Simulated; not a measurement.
# Sn: equation of state with PBE

Crystal: Sn.

```
Sn
1.0
     0.00000    3.23334    3.23334
     3.23334    0.00000    3.23334
     3.23334    3.23334    0.00000
Sn
2
Direct
  0.75000 0.75000 0.75000
  0.50000 0.50000 0.50000
```

This isn't the form of Sn at room conditions, which is tetragonal (white tin).

| Item | Value |
| --- | --- |
| Program | unnamed code |
| Task | equation of state |
| Functional | PBE |
| Potentials or basis | built-in PAW earlier set |
| Cutoff | 640 eV |
| Density cutoff | 2560 eV |
| k mesh | 7 × 7 × 7 |
| Occupations | fermi-dirac, width 0.05 eV |
| Spin | no spin polarisation |

The equilibrium volume is 36.87 Å³/atom (rough: see the caveat) and the bulk modulus is 36 GPa (rough).

Energy against volume, from the lowest point:
| volume (Å³/atom) | energy (meV/atom) |
| --- | --- |
| 31.775 | 101.43 |
| 32.451 | 72.26 |
| 33.127 | 48.71 |
| 33.803 | 30.21 |
| 34.479 | 16.23 |
| 35.155 | 6.30 |
| 35.831 | 0.00 |

All runs of the series together: 15 s on 2 threads of Arm Neoverse V2 (shared host).

Caveat: the minimum lies near or beyond the end of the volumes run.
